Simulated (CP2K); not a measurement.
**HRh under changes of volume**

One of the cells (8.151 Å³/atom); the others are scaled copies at fixed shape and fractional positions:

```
Rh H
1.0
     2.84607    0.00000    0.00000
     1.42304    2.46477    0.00000
     1.42304    0.82159    2.32381
Rh H
1 1
Direct
  0.00000 0.00000 0.00000
  0.50000 0.50000 0.50000
```

The cell comes from a database or a generator and needn't be the stable form of this composition.

```yaml
Program: CP2K 2026.2
Functional: PBE
Potentials_or_basis: POTENTIAL_UZH Rh GTH-PBE-q17, H GTH-PBE-q1; TZVP-MOLOPT-PBE-GTH basis
Density_cutoff: 7483 eV
k_mesh: 11 × 11 × 11
Occupations: fermi-dirac, width 0.05 eV
Spin: no spin polarisation
```

```csv
volume (Å³/atom),energy over the lowest point (meV/atom),pressure (GPa)
7.662,?,?
7.825,21.39,15.6
7.988,8.72,9.7
8.151,1.80,4.3
8.314,0.00,-0.4
8.477,2.77,-4.7
8.640,9.61,-8.4
```

What does the run at 7.662 Å³/atom give?

Energy over the lowest point 40.50 meV/atom; pressure 22.3 GPa.

Worked out: A Birch-Murnaghan fit of order 3 (a polynomial in V^(-2/3)) to the other rows has its minimum at 8.29 Å³/atom with B0 = V·E''(V) = 231 GPa and B' = 4.8. It gives 40.51 meV/atom at 7.662 Å³/atom, against the run's 40.50, and -dE/dV = 22.2 GPa, against 22.3.

Energies are extrapolated to zero smearing.

Caveats: the basis of atomic orbitals isn't converged, which shifts pressures, moduli and gaps.

Timing: 7 timed runs behind this (PBE single point; inputs of 2 atoms) took 1.8 to 2.2 min of wall time each (median 2.1 min), on one thread of Arm Neoverse V2. Launch command: `OMP_NUM_THREADS=1 cp2k.psmp -i hrh_eos.inp -o hrh_eos.out`. The hosts were shared with other jobs, which can slow a run.
